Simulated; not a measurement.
**ZrS: relaxing the structure by PAW and LAPW**

Aim: relax ZrS (cell and atoms relaxed from the given volume) with PAW and LAPW. Both runs start alike, so that frozen cores can be judged against all electrons.

The COD entry's cell or inner coordinates are ideal or old and differ from later refinements, so a difference from it is no clean test against experiment.

Computed with an electronic-structure code (DFT PBE, scalar-relativistic, unless a step's input says otherwise).

## (1) The system as given

It takes space group Fm-3m (No. 225, cubic). The conventional cell has a = 5.250 Å, b = 5.250 Å, c = 5.250 Å, α = 90.00°, β = 90.00°, γ = 90.00°. Around Zr (site symmetry m-3m) lie 6 S at 2.62 Å. Around S (site symmetry m-3m) lie 6 Zr at 2.62 Å.

As a file:

```xyz
2
Lattice="0.0000 2.6250 2.6250 2.6250 0.0000 2.6250 2.6250 2.6250 0.0000" Properties=species:S:1:pos:R:3 pbc="T T T"
Zr    0.0000    0.0000    0.0000
S     2.6250    2.6250    2.6250
```

The cell comes from a crystallographic database entry that wasn't checked; take it as a given geometry, which may be far from equilibrium.

Atoms are numbered in the order of the input: Zr1, S2.

## (2) Frozen-core PAW

The input, input.yaml:

```yaml
crystal:
  lattice:
    - [0.0, 2.625, 2.625]
    - [2.625, 0.0, 2.625]
    - [2.625, 2.625, 0.0]
  atoms:
    - { symbol: Zr, position: [0.0, 0.0, 0.0] }
    - { symbol: S, position: [0.5, 0.5, 0.5] }
kpoints:
  mp_grid: { grid: [8, 8, 8] }
scf:
  occupations: { method: fermi_dirac, width: 0.02 }
hamiltonian:
  xc: pbe
  pseudopotentials: { kind: paw }
output:
  forces: true
  stress: true
  efg: { contact_densities: true }
relax:
  f_tol: 0.005
  max_steps: 80
  cell: {}
```

Launch:

```sh
> dft run input.yaml --threads 1 --pin off --max-ram 2048MiB --backend cpu --events-out ev --progress --plain --runs-dir out
```

## (3) Full-potential LAPW

Edit input.yaml of step 2 so:

```diff
@@ -14,3 +14,3 @@
   xc: pbe
-  pseudopotentials: { kind: paw }
+  pseudopotentials: { kind: all_electron, lapw: { basis_error: 0.001 } }
 output:
@@ -18,3 +18,2 @@
   stress: true
-  efg: { contact_densities: true }
 relax:
```

**Question.** What will these runs give? Wanted: PAW: cell; PAW: volume; PAW: energy gained; PAW: accepted moves; PAW: space group; LAPW: cell; LAPW: volume; LAPW: energy gained; LAPW: accepted moves.

As calculated:

| quantity | value |
| --- | --- |
| PAW: cell | a = 3.696 Å, b = 3.696 Å, c = 3.696 Å, α = 60.00°, β = 60.00°, γ = 60.00° |
| PAW: volume | 17.846 Å³/atom |
| PAW: energy gained | 1.4 meV/atom |
| PAW: accepted moves | 2 |
| PAW: space group | Fm-3m → Fm-3m |
| LAPW: cell | a = 3.696 Å, b = 3.696 Å, c = 3.696 Å, α = 60.00°, β = 60.00°, γ = 60.00° |
| LAPW: volume | 17.851 Å³/atom |
| LAPW: energy gained | 1.3 meV/atom |
| LAPW: accepted moves | 2 |
| LAPW: space group | Fm-3m → Fm-3m |

**Reading.** By PAW the volume changes by -1.3 % in 2 moves, and the energy falls by 1.4 meV/atom. PAW's final volume lies -0.03 % from LAPW's, and its energy gain differs from LAPW's by less than 0.1 meV/atom. LAPW took about 1.8 times as long as PAW (6 s against 3.3 s, on a shared host and with the outputs that each input asks for).

Hardware for the timed runs behind this: one thread of AMD EPYC 9R45 (Zen 5). The machines were shared, and the program was a development build.
